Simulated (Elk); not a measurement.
## Ca: Fourier components of the all-electron density

```
CELL_PARAMETERS angstrom
-2.24502 2.24502 2.09750
2.24502 -2.24502 2.09750
2.24502 2.24502 -2.09750
ATOMIC_POSITIONS crystal
Ca 0.00000 0.00000 0.00000
```

The cell is the one relaxed in the Materials Project (mp-166), not relaxed further here; entries there can be hypothetical.

These are results of DFT, PBE, all-electron APW+lo, Dirac cores, scalar-relativistic bands in Elk 11.2.3 with local patches, not measurements.

The runs use a Γ-centred 9×9×9 k mesh, Fermi–Dirac smearing of 0.0544 eV, R·Kmax = 8 on the mean sphere radius, lmax = 10, no spin polarisation; local orbitals for empty d or f shells were added to the species files; no run of a second program bears this one out, and levels, gaps and moments can depend on Elk's basis and start.

|F| is in electrons for the cell listed above (1 atom), for atoms at rest (no thermal factor, no anomalous dispersion); h k l refer to that cell's reciprocal vectors, one member of each set of equal d and |F|.

```json
{"h k l": "0 0 1", "count": "4", "d (Å)": "3.1749", "sin θ/λ (1/Å)": "0.157", "F modulus (e)": "15.50"}
{"h k l": "0 1 0", "count": "8", "d (Å)": "3.0653", "sin θ/λ (1/Å)": "0.163", "F modulus (e)": "15.36"}
{"h k l": "1 -1 1", "count": "4", "d (Å)": "2.2450", "sin θ/λ (1/Å)": "0.223", "F modulus (e)": "13.76"}
{"h k l": "1 1 -1", "count": "2", "d (Å)": "2.0975", "sin θ/λ (1/Å)": "0.238", "F modulus (e)": "13.33"}
{"h k l": "2 -1 0", "count": "16", "d (Å)": "1.8112", "sin θ/λ (1/Å)": "0.276", "F modulus (e)": "12.33"}
{"h k l": "2 0 -1", "count": "8", "d (Å)": "1.7501", "sin θ/λ (1/Å)": "0.286", "F modulus (e)": "?"}
{"h k l": "2 -2 0", "count": "4", "d (Å)": "1.5875", "sin θ/λ (1/Å)": "0.315", "F modulus (e)": "?"}
{"h k l": "0 2 -2", "count": "8", "d (Å)": "1.5327", "sin θ/λ (1/Å)": "0.326", "F modulus (e)": "11.12"}
{"h k l": "1 -1 2", "count": "8", "d (Å)": "1.4199", "sin θ/λ (1/Å)": "0.352", "F modulus (e)": "?"}
{"h k l": "2 -1 1", "count": "8", "d (Å)": "1.4096", "sin θ/λ (1/Å)": "0.355", "F modulus (e)": "10.51"}
{"h k l": "2 1 -1", "count": "8", "d (Å)": "1.3351", "sin θ/λ (1/Å)": "0.375", "F modulus (e)": "10.12"}
{"h k l": "1 1 1", "count": "8", "d (Å)": "1.2658", "sin θ/λ (1/Å)": "0.395", "F modulus (e)": "9.74"}
```

(1) Fill in the row 2 -2 0.

(2) Fill in the row 1 -1 2.

(3) Fill in the row 2 0 -1.

(4) What is F(000)?

Answers

(1) |F| = 11.37 e.

(2) |F| = 10.56 e.

(3) |F| = 12.09 e.

(4) The number of electrons in the cell, 20.

Timing: the Elk run behind this took 30 s of wall time on one thread of Arm Neoverse V2. Launch command: `OMP_NUM_THREADS=1 elk`. The host was shared with other jobs, which can slow a run.
